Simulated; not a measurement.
**From PBE to Hartree-Fock in 5 crystals (computed)**

Plane waves and PAW to 420 eV, scalar-relativistic (no spin–orbit coupling). Both gaps are read on the same mesh at the same geometry.

| compound | space group | volume (Å³/atom) | k-mesh |
| --- | --- | --- | --- |
| BN | P6_3/mmc | 9.04 | 6×6×2 |
| BaS | Fm-3m | 32.58 | 4×4×4 |
| BiF3 | Fm-3m | 12.10 | 4×4×4 |
| Cs2O | R-3m | 33.10 | 4×4×4 |
| SrC2 | C2/c | 19.25 | 4×4×2 |

PBE gaps: BN 4.28 eV, BaS 2.20 eV, BiF3 4.04 eV, Cs2O 1.11 eV, SrC2 2.25 eV.

**Question.** What does Hartree-Fock give?

**Answer.** 
```
compound  PBE gap (eV)  Hartree-Fock gap (eV)  opening (eV)
      BN          4.28                  13.19         +8.91
     BaS          2.20                   9.11         +6.91
    BiF3          4.04                  14.72        +10.68
    Cs2O          1.11                   8.53         +7.42
    SrC2          2.25                   9.70         +7.45
```

The gap opens by 6.9 to 10.7 eV: a shift that differs too much between compounds to be replaced by one constant. The order of the compounds changes from PBE. Hartree–Fock leaves out correlation and screening, so it overshoots measured gaps by far. The gaps are read on the meshes given, which may miss a band edge. Crystals without a gap in PBE, and runs in doubt, are left out.

Caveats: functionals with much or all of the long-range exchange (Hartree–Fock, LC-wPBE, CAM-B3LYP) overshoot the gaps of most solids, bar the widest; the cell was built on a prototype listed for this compound, which may not be its ambient form (BiF3).

Wall-clock times with 2 to 6 atoms in the input: PBE single point (5 runs), 0.33 to 1 s each; Hartree-Fock single point (5 runs), 4.9 to 28 s each. They ran on 4 threads of Arm Neoverse V1 or Arm Neoverse V2. Launch command: `dft run input.yaml --threads 4 --pin off --max-ram 8192MiB --backend cpu --events-out ev --progress --plain --runs-dir out`. The times give a sense of scale, and aren't a controlled comparison. The hosts were shared, so the times are rough. The program was a development build.
